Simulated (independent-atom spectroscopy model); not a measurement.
# Rb₃Sb₂Br₉: calculated X-ray and electron spectroscopy data

Density 3.817 g/cm³ (from a cell in the Crystallography Open Database); formula mass 1220 g/mol; mass fractions Rb 21.0 %, Sb 20.0 %, Br 59.0 %.

**X-ray optical constants.** With n = 1 − δ + iβ, δ and β are computed by summing Henke factors over the formula unit; they are rough near edges. The attenuation length counts photoabsorption alone, and no critical angle is given where β exceeds 0.3 δ.

```tsv
hν (eV)	δ	β	attenuation length (μm)	critical angle (°)
747	9.076e-04	3.367e-04	0.392	–
2293.2	1.202e-04	3.798e-05	1.13	–
3890	4.393e-05	5.680e-06	4.47	0.537
4510.8	3.270e-05	4.511e-06	4.85	0.463
6930.3	1.415e-05	9.823e-07	14.5	0.305
12398.4	4.262e-06	1.116e-07	71.3	0.167
16300	2.526e-06	1.910e-07	31.7	0.129
16700	2.417e-06	1.749e-07	33.8	0.126
17479.3	2.219e-06	1.482e-07	38.1	0.121
```

The total electron density is 0.995 per Å³.

**Core-loss edges.** Calculated core-loss signals from Born partial cross sections, each subshell integrated from its own tabulated edge; fine structure, white lines and giant resonances are missing. Listed are K, p, d and f edges from 35 to 3200 eV; where a pair is split by more than 0.35 of the window only the lower edge is given, and overlap of windows is ignored.

Conditions: 100 keV beam, collection semi-angle 50 mrad, window 100 eV.

```tsv
edge (eV)	assignment	relative intensity	cross section (b)
69	Br M4,5	100.0	174000
96	Sb N2,3	6.3	49400
112	Rb M4,5	21.3	111000
182	Br M2,3	9.2	16000
239	Rb M2,3	2.4	12500
528	Sb M4,5	2.4	19100
766	Sb M3	0.20	1560
1550	Br L3	0.33	569
1804	Rb L3	0.079	413
```

**Electron-excited X-ray lines.** Calculated thin-foil intensities (RBEB ionisation, xraylib yields and rates) for an ideal detector. Only a fixed set of main lines is modelled (Kα, Kβ; from Sc Lℓ, Lη, Lα, Lβ1-4,6,15, Lγ1-3; from Gd Mα and Mβ, which are rough), and Siegbahn partners within 80 eV are merged at their weighted mean. Lines under 0.5 % are left out.

Conditions: 200 keV beam, spectrum up to 10 keV.

Peaks as energy (keV) (assignment, relative intensity): 1.293 (Br Lℓ, 4.3), 1.339 (Br Lη, 1.6), 1.481 (Br Lα1,2, 100.0), 1.482 (Rb Lℓ, 1.4), 1.523 (Br Lβ6, 0.50), 1.526 (Br Lβ1, 43.0), 1.542 (Rb Lη, 0.51), 1.598 (Br Lβ3,4, 5.8), 1.694 (Rb Lα1,2, 33.8), 1.752 (Rb Lβ1, 14.5), 1.823 (Rb Lβ3,4, 2.0), 3.188 (Sb Lℓ, 0.86), 3.604 (Sb Lα1,2, 22.9), 3.844 (Sb Lβ1, 10.0), 3.915 (Sb Lβ3,4, 3.8), 4.101 (Sb Lβ2,15, 2.9), 4.349 (Sb Lγ1, 1.3), 4.600 (Sb Lγ2,3, 0.78).

**Photoelectron survey.** Peak areas are calculated for a homogeneous solid (computed cross sections, dipole angular factors, TPP-2M paths, tabulated binding energies of the elements, no chemical shifts). The TPP-2M gap parameter is set to 0, which shortens the paths if the solid is an insulator. At this photon energy non-dipole terms are ignored and TPP-2M is extrapolated. Listed are full shells bound by more than 14 eV, with kinetic energy above 150 eV and area above 1 % of the strongest (a doublet is listed only if both partners pass the cuts on binding and kinetic energy, and then whole if its stronger partner passes 1 %); Auger lines and the 2s levels of N, O and F are left out, and shallow levels are bands in real solids.

Conditions: photon energy 2984.3 eV, 54.7° between source and analyser.

| binding energy (eV) | assignment | relative intensity |
| --- | --- | --- |
| 27.0 | Br 4s | 1.7 |
| 32.1 | Sb 4d5/2 | 1.9 |
| 33.3 | Sb 4d3/2 | 1.4 |
| 69.0 | Br 3d5/2 | 4.9 |
| 70.0 | Br 3d3/2 | 3.4 |
| 95.6 | Sb 4p | 5.3 |
| 112.0 | Rb 3d5/2 | 2.5 |
| 113.0 | Rb 3d3/2 | 1.8 |
| 153.2 | Sb 4s | 1.8 |
| 182.0 | Br 3p3/2 | 20.2 |
| 189.0 | Br 3p1/2 | 10.7 |
| 239.1 | Rb 3p3/2 | 8.4 |
| 248.7 | Rb 3p1/2 | 4.5 |
| 257.0 | Br 3s | 13.3 |
| 326.7 | Rb 3s | 5.1 |
| 528.2 | Sb 3d5/2 | 12.7 |
| 537.5 | Sb 3d3/2 | 8.9 |
| 766.4 | Sb 3p3/2 | 15.3 |
| 812.7 | Sb 3p1/2 | 7.9 |
| 940.0 | Sb 3s | 6.2 |
| 1550.0 | Br 2p3/2 | 100.0 |
| 1596.0 | Br 2p1/2 | 51.8 |
| 1782.0 | Br 2s | 39.2 |
| 1804.0 | Rb 2p3/2 | 35.9 |
| 1864.0 | Rb 2p1/2 | 18.3 |
| 2065.0 | Rb 2s | 11.8 |
